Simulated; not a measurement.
# BeS (F-43m) in the unnamed code: settings compared

The runs below take BeS through density of states, electric field gradients, phonons, with r2SCAN+D3(BJ), r2SCAN+rVV10, PBE+D4, r2SCAN0.

All numbers are computed with the unnamed code; they aren't measurements. Logs are shortened: lines on timing, memory, paths and dates and some standing lists are left out, and cuts for length are marked.

## (1) The structure

Symmetry: F-43m, No. 216, cubic system. The conventional cell has a = 4.850 Å, b = 4.850 Å, c = 4.850 Å, α = 90.00°, β = 90.00°, γ = 90.00°. Around S (site symmetry -43m) lie 4 Be at 2.10 Å. Around Be (site symmetry -43m) lie 4 S at 2.10 Å.

## (2) Density of states, r2SCAN+D3(BJ)

File input.yaml:

```yaml
crystal:
  lattice: { a: 4.85, b: 4.85, c: 4.85, alpha: 90.0, beta: 90.0, gamma: 90.0 }
  space_group: 216
  reduce_to_primitive: true
  atoms:
    - { symbol: S, wyckoff: "4c", position: [0.25, 0.25, 0.25] }
    - { symbol: Be, wyckoff: "4a", position: [0.0, 0.0, 0.0] }
hamiltonian:
  xc: r2scan
  pseudopotentials: { kind: paw, source: jth }
  dispersion: d3bj
kpoints:
  mp_grid: { grid: [9, 9, 9] }
scf:
  occupations: { method: fermi_dirac, width: 0.01 }
  n_extra_bands: 6
output:
  forces: true
  stress: true
  eigenvalues: true
  dos: { projected: false, de: 0.05, nscf_kmesh: { grid: [14, 14, 14] } }
```

Potentials or basis: JTH PAW.

On the command line:

```console
dft run input.yaml --threads 1 --pin off --max-ram 2560MiB --backend cpu --events-out ev --progress --plain --runs-dir out
```

Standard output:

```text
Warning: the checks of this S dataset prove no rule for summing its radial tables, as where they were carried onto another mesh than they were made on, and Gregory's rule is taken, under which a leading mesh point left out moves its sums only by what lay on the interval it spanned. That does not make them correct, and they differ from Quantum ESPRESSO's on this file; a re-export a fraction of a mesh step off can move them. hamiltonian.pseudopotentials.radial_quadrature: simpson_from_first_knot sums it by `pw.x`'s rule; on a PAW file no value gives `pw.x`'s numbers. What more to know: hamiltonian.pseudopotentials.radial_quadrature, in the input reference
Warning: the checks of this Be dataset prove no rule for summing its radial tables, as where they were carried onto another mesh than they were made on, and Gregory's rule is taken, under which a leading mesh point left out moves its sums only by what lay on the interval it spanned. That does not make them correct, and they differ from Quantum ESPRESSO's on this file; a re-export a fraction of a mesh step off can move them. hamiltonian.pseudopotentials.radial_quadrature: simpson_from_first_knot sums it by `pw.x`'s rule; on a PAW file no value gives `pw.x`'s numbers. What more to know: hamiltonian.pseudopotentials.radial_quadrature, in the input reference
Warning: the engine holds no damping parameters fitted to this dispersion correction and functional, so the run takes those fitted to r2scan beside the three-body term, which d3bj leaves out (hamiltonian.dispersion, under Limitations)
Warning: RAYON_NUM_THREADS=1 ignored (pool sized by the plan → 1); use --threads N
crystal.space_group: 216 is read as F-43m: the typed cell holds S4Be4 (S 4c, Be 4a). Least distances (Å): S–S 3.429, S–Be 2.100, Be–Be 3.429
crystal.space_group generates its sites in this order, which a site index counts, at these fractional coordinates of the primitive cell where crystal.reduce_to_primitive is true, and else of the cell that is read (crystal.supercell repeats the list replica by replica, and crystal.defects acts on that): 0: S [0.250000, 0.250000, 0.250000]; 1: Be [0.000000, 0.000000, 0.000000];
scf.n_extra_bands = 6 over 5 filled bands (N_el = 10.0): the run solves 11 bands
Engine: dft, aarch64-unknown-linux-gnu
Pseudopotentials: kind: paw
Pseudopotential: S, paw, valence charge 6, recommended cutoff 780 eV (normal), S.paw
Pseudopotential: Be, paw, valence charge 4, recommended cutoff 1080 eV (normal), Be.paw
Functional definition: r2SCAN
  parameter k0 = 0.174
  parameter k1 = 0.065
  parameter a1 = 4.9479
  exchange = r2scan_x(k0 = k0, k1 = k1, a1 = a1)
  correlation = r2scan_c
Crystal: 2 atoms, lattice volume = 28.521 Å³
Basis set: ecut = 1080 eV, 2277 PW (Γ), exchange–correlation on 192×192×192 points (64 copies of the dense FFT grid, shifted against one another)
Bands: 11, of which v1, the nominal top of the filled ones, is band 5 counted from 1 (4 counted from 0)
Symmetry: 24 space group operations
Space group: F-43m (ITA 216), of the structure as read, at distance tolerance 3.1e-5 Å
k-points: 35 of 729 (time reversal used)
Non-local potential: S, projectors of the file, l = 0: 2, l = 1: 2
Non-local potential: Be, projectors of the file, l = 0: 2, l = 1: 2
PAW form: soft (Blöchl's): semilocal exchange-correlation on the pseudo side does not see the compensation charge
PAW frozen core: S, regenerated for the run's functional (the file was generated under x = pbe(κ = 0.804, μ = 0.2195149727645171), c = pbe(β = 0.06672455060314922))
PAW one-centre angular grid: S, 302 points (default); XC on 160 Gauss nodes
PAW one-centre angular grid: Be, 302 points (default); XC on 160 Gauss nodes
Initial density: superposition of atomic densities (chi_scale 0.1, normalization cell, long waves kept (reshape's long-wave potential 0.00 eV rms))
Initial wavefunctions: pseudopotential atomic-orbital guess
Functional: x = r2scan, c = r2scan; τ floored in thin density (d = 2e-4 eV/Å³)
SCF iter   1: F=—  HF=-1310.879036 eV  |F-HF|=—  |Δ(HF+E_count)|=         —  Δρ=6.54e-2  dr2=7.37e-1  dr2_τ=3.09e-2  ethr=3.10e-3  ⟨swp⟩=9.3  Hψ=4154  notcnv=0
preconditioner: auto → none  [insulator: Δε(μ)=3.410 eV  Ē_g=15.621 eV  σ=0.010 eV  W_gap=1.00  n_scr=8 (ndim 8)  ℏωp=19.7 eV  f_vac=0.003  D(μ)=0.00/eV (n_scr^D=0)  ε∞_Penn≈2.6]
SCF iter   2: F=—  HF=-1310.878311 eV  |F-HF|=—  |Δ(HF+E_count)|=   7.25e-4  Δρ=3.18e-2  dr2=1.41e-1  dr2_τ=1.27e-3  ethr=3.10e-3  ⟨swp⟩=2.9  Hψ=966  notcnv=0  defer=62
SCF iter   3: F=—  HF=-1310.902386 eV  |F-HF|=—  |Δ(HF+E_count)|=   2.41e-2  Δρ=3.40e-3  dr2=1.68e-3  dr2_τ=4.11e-4  ethr=1.41e-3  ⟨swp⟩=3.5  Hψ=637  notcnv=0  defer=62
SCF iter   4: F=—  HF=-1310.903147 eV  |F-HF|=—  |Δ(HF+E_count)|=   7.60e-4  Δρ=8.94e-4  dr2=1.77e-4  dr2_τ=1.95e-5  ethr=1.68e-5  ⟨swp⟩=3.5  Hψ=684  notcnv=0  defer=62
SCF iter   5: F=—  HF=-1310.903211 eV  |F-HF|=—  |Δ(HF+E_count)|=   6.45e-5  Δρ=1.09e-4  dr2=1.56e-6  dr2_τ=2.51e-7  ethr=1.77e-6  ⟨swp⟩=2.0  Hψ=607  notcnv=0  defer=62
SCF iter   6: F=—  HF=-1310.903217 eV  |F-HF|=—  |Δ(HF+E_count)|=   6.10e-6  Δρ=2.03e-5  dr2=9.36e-8  dr2_τ=9.32e-9  ethr=1.00e-9  ⟨swp⟩=14.7  Hψ=2846  notcnv=0
SCF iter   7: F=-1310.903217 eV  HF=-1310.903217 eV  |F-HF|=5.88e-10  |Δ(HF+E_count)|=   2.34e-8  Δρ=1.51e-6  dr2=2.39e-10  dr2_τ=7.34e-11  ethr=9.36e-10  ⟨swp⟩=4.5  Hψ=1627  notcnv=0
SCF 1 converged in 7 iterations: F = -1310.903217 eV  dr2 = 2.39e-10
NSCF: frozen V_eff on 104 k-points
SCF converged after 7 iterations
Free energy (F): -1310.903217 eV
Harris-Foulkes:  -1310.903217 eV  (|F-HF|=5.88e-10)
Internal energy: -1310.903217 eV  (E = F + TS)
E sigma→0 (E₀):  -1310.903217 eV
Fermi energy:    7.357102 eV
--- Per-component energies (eV) ---
  E_band       = -190.278592
  E_kinetic    = 175.721443
  E_local      = -271.937977  (includes V_loc(G=0)·N_el)
  E_nonlocal   = -151.880026
  E_hartree    = 75.010755
  E_xc         = -119.198986
  E_vxc        = -144.684631  (∫ρ·V_xc dr)
  E_paw        = -607.160435  (= ΣΔE_a)
  E_vpaw       = 45.640007  (= ΣTr[D̂ρ^β])
  E_aug_tail   = 0.000092  (compensation charges beyond the density's cutoff)
  E_vtau       = 6.841036  (kinetic-family band-sum trace: ∫τ·v_τ [+ j·A + Jᵃ·Aᵃ] dr)
  E_ewald      = -411.066463
  E_disp       = -0.282100  (pairwise vdW)
  E_core_change = -0.109521  (= ΣΔE_core)
  E_smearing   = -0.000000  (= −TS)
  E_closure    = -0.000000  (closes the sum)
  Σ components = -1310.903217   (vs F -1310.903217, Δ=0.00e0)
--- Forces (eV/Å), atoms counted from 1 ---
  atom   1  S     -0.00000000    -0.00000000    -0.00000000
  atom   2  Be    -0.00000000     0.00000000    -0.00000000
  max |Σ_I F_I| component: 1.76e-16 eV/Å
--- Stress (GPa, compression-positive) ---
       -0.356160       0.000000       0.000000
        0.000000      -0.356160       0.000000
        0.000000       0.000000      -0.356160
  P = ⅓ Tr σ = -0.3562 GPa (-3.562 kbar)
--- Band table (eV; the first three rows and the last of 35) ---
  k-point 0: bands = ["-95.8712", "-8.7695", "5.5296", "5.5296", "5.5296", "11.7622", "11.7622", "11.7622", "12.1896", "18.7800", "18.7800"]
  k-point 1: bands = ["-95.8712", "-8.6224", "4.5342", "5.3668", "5.3668", "11.7635", "12.0632", "12.0632", "13.1978", "18.2312", "18.2312"]
  k-point 2: bands = ["-95.8712", "-8.2090", "2.6268", "5.0136", "5.0136", "11.7135", "12.6014", "12.6014", "15.1383", "17.8495", "17.8495"]
  k-point 34: bands = ["-95.8711", "-6.5199", "0.9489", "1.6426", "2.4433", "12.2903", "13.6980", "14.5622", "16.2329", "19.5011", "21.5404"]
```

It took 25 s on 1 thread of Arm Neoverse V1, shared host; peak memory 0.78 GiB.

What came out:

```
Free energy            : -1310.9032 eV
Pressure               : -0.4 GPa
Band gap on the k mesh : 3.66 eV, indirect (least direct gap 6.23 eV)
```

Levels at points of the mesh, in eV from the valence-band top:
```csv
k point,band 2,band 3,band 4,band 5,band 6,band 7,band 8,band 9
"(0.00, 0.00, 0.00)",-14.30,0.00,0.00,0.00,6.23,6.23,6.23,6.66
```

States per cell in windows of 1 eV (zero at the valence-band top; states under -8 eV left out):
```tsv
from (eV)	total
-8.0	0.00
-7.0	0.00
-6.0	0.56
-5.0	1.10
-4.0	0.96
-3.0	1.48
-2.0	1.42
-1.0	0.49
0.0	0.00
1.0	0.00
2.0	0.00
3.0	0.03
4.0	0.25
5.0	0.68
6.0	1.45
7.0	1.68
```

Caveat: odd divisions of the mesh miss points on the zone boundary, where band edges often lie, so the gap on the mesh can be too wide; the dispersion damping was fitted for another functional or another form of the correction. r2SCAN opens gaps a little over a GGA but as a rule still falls short of measured ones.

## (3) Electric field gradients, r2SCAN+rVV10

File input.yaml:

```yaml
crystal:
  lattice:
    - [0.0, 2.425, 2.425]
    - [2.425, 0.0, 2.425]
    - [2.425, 2.425, 0.0]
  atoms:
    - { symbol: S, position: [0.75, 0.75, 0.75] }
    - { symbol: Be, position: [0.0, 0.0, 0.0] }
hamiltonian:
  xc: r2scan
  pseudopotentials: { kind: paw, core: small }
  dispersion: rvv10
kpoints:
  mp_grid: { grid: [9, 9, 9] }
scf:
  occupations: { method: methfessel_paxton, width: 0.1 }
output:
  forces: true
  stress: true
  eigenvalues: true
  efg: {}
  write_density: true
  write_potential: true
  elf: true
  volumetric_format: npy
```

Potentials or basis: unnamed-code PAW.

On the command line:

```console
dft run input.yaml --threads 1 --pin off --max-ram 2560MiB --backend cpu --events-out ev --progress --plain --runs-dir out
```

Standard output:

```text
Warning: of Be the run reads no dataset of the core that `hamiltonian.pseudopotentials.core` asks for: this build lists none beside the file that it uses, or the input names that file
Warning: RAYON_NUM_THREADS=1 ignored (pool sized by the plan → 1); use --threads N
[... 2 set-up lines as earlier in the session ...]
Pseudopotential: S, paw, valence charge 6, recommended cutoff 500 eV (meta_gga), S.paw
Pseudopotential: Be, paw, valence charge 2, recommended cutoff 500 eV (meta_gga), Be.paw
Functional definition: r2SCAN+rVV10
[... 4 set-up lines as earlier in the session ...]
  correlation = r2scan_c + rvv10(11.95, 0.0093)
Crystal: 2 atoms, lattice volume = 28.521 Å³
Basis set: ecut = 500 eV, 725 PW (Γ), exchange–correlation on 120×120×120 points (64 copies of the dense FFT grid, shifted against one another)
Bands: 8, of which v1, the nominal top of the filled ones, is band 4 counted from 1 (3 counted from 0)
[... 2 set-up lines as earlier in the session ...]
k-points: 35 of 729 (time reversal used)
Non-local potential: S, projectors of the file, l = 0: 2, l = 1: 2, l = 2: 2
Non-local potential: Be, projectors of the file, l = 0: 2, l = 1: 2, l = 2: 1
[... 1 set-up line as earlier in the session ...]
rVV10 density: all electrons in the spheres
[... 1 set-up line as earlier in the session ...]
PAW frozen core: Be, regenerated for the run's functional (the file was generated under x = pbe(κ = 0.804, μ = 0.2195149727645171), c = pbe(β = 0.06672455060314922))
[... 1 set-up line as earlier in the session ...]
[... 18 lines left out ...]
E sigma→0 (E₀):  -1000.958086 eV
Fermi energy:    6.934844 eV
Step filling:    the computed levels leave a gap of 3.6088 eV = 36.1 smearing widths at the electron count; against every level under it full and every level over it empty, smearing changes F+E_penalty+E_count by +1.29e-142 meV and its σ→0 estimate by -2.10e-140 meV
--- Per-component energies (eV) ---
  E_band       = -1.793292
  E_kinetic    = 128.055488
  E_local      = -115.040287  (includes V_loc(G=0)·N_el)
  E_nonlocal   = 32.312923
  E_hartree    = 35.732301
  E_xc         = -110.637501
  E_vxc        = -117.471191  (∫ρ·V_xc dr)
  E_paw        = -670.438826  (= ΣΔE_a)
  E_vpaw       = -6.420512  (= ΣTr[D̂ρ^β])
  E_aug_tail   = 0.000001  (compensation charges beyond the density's cutoff)
  E_vtau       = 5.307671  (kinetic-family band-sum trace: ∫τ·v_τ [+ j·A + Jᵃ·Aᵃ] dr)
  E_ewald      = -300.820390
  E_core_change = -0.121794  (= ΣΔE_core)
  E_smearing   = 0.000000  (= −TS)
  E_closure    = -0.000000  (closes the sum)
  Σ components = -1000.958086   (vs F -1000.958086, Δ=0.00e0)
--- Forces (eV/Å), atoms counted from 1 ---
  atom   1  S     -0.00000000     0.00000000     0.00000000
  atom   2  Be    -0.00000000     0.00000000    -0.00000000
  max |Σ_I F_I| component: 3.18e-16 eV/Å
--- Stress (GPa, compression-positive) ---
        0.507078       0.000000      -0.000000
       -0.000000       0.507078       0.000000
       -0.000000       0.000000       0.507078
  P = ⅓ Tr σ = 0.5071 GPa (5.071 kbar)
--- PAW observables at the nuclei: V_zz in 10²¹ V/m², potentials from the cell's mean, atoms counted from 1 ---
  atom   1  S  V_zz =    +0.000000   η = 0.0000   by run symmetry: forbidden
            electrostatic potential = -1631.915776 V   contact ρ = none
  atom   2  Be V_zz =    -0.000000   η = 0.0000   by run symmetry: forbidden
            electrostatic potential = -240.445301 V   contact ρ = none
--- Band table (eV; the first three rows and the last of 35) ---
  k-point 0: bands = ["-9.1794", "5.1314", "5.1314", "5.1314", "11.3436", "11.3436", "11.3436", "11.7609"]
  k-point 1: bands = ["-9.0319", "4.1314", "4.9680", "4.9680", "11.3396", "11.6452", "11.6452", "12.7754"]
  k-point 2: bands = ["-8.6170", "2.2173", "4.6139", "4.6139", "11.2888", "12.1829", "12.1829", "14.7100"]
  k-point 34: bands = ["-6.9196", "0.5360", "1.2297", "2.0307", "11.8445", "13.2643", "14.1450", "15.8101"]
```

v_z.tsv:

```text
# z_ang	v_es[eV]	v_tot[eV]
# format = dft-planar-average/11
# xc	r2scan
# density_cutoff_ev	2500
# datasets	S=:simpson_from_first_knot:soft:shift=0	Be=:simpson_from_first_knot:soft:shift=0
# lattice	0.000000000	2.425000000	2.425000000
# lattice	2.425000000	0.000000000	2.425000000
# lattice	2.425000000	2.425000000	0.000000000
# sites	2
# site	16	3.637500000	3.637500000	3.637500000
# site	4	0.000000000	0.000000000	0.000000000
0.000000	-1.205058e0	-1.257212e1
0.114316	5.106723e-2	-1.075079e1
0.228631	1.327400e0	-8.861040e0
0.342947	2.578856e0	-6.937735e0
0.457262	3.818316e0	-5.071530e0
0.571578	5.032846e0	-3.269277e0
[... 22 lines left out ...]
3.200837	-3.138981e0	-1.542386e1
3.315152	-2.320085e0	-1.420785e1
```

Run time: 6.1 s. Hardware: 1 thread of Arm Neoverse V1, shared host; peak memory 0.41 GiB.

What came out:

```yaml
Free_energy: -1000.9581 eV
Pressure: 0.5 GPa
Band_gap_on_the_k_mesh: 3.61 eV, indirect (least direct gap 6.21 eV)
```

Caveat: odd divisions of the mesh miss points on the zone boundary, where band edges often lie, so the gap on the mesh can be too wide; the PAW data sets come from PBE, with cores solved anew for the run's functional, which leaves a small shift of forces and pressure.

[end of part 1 of 3]
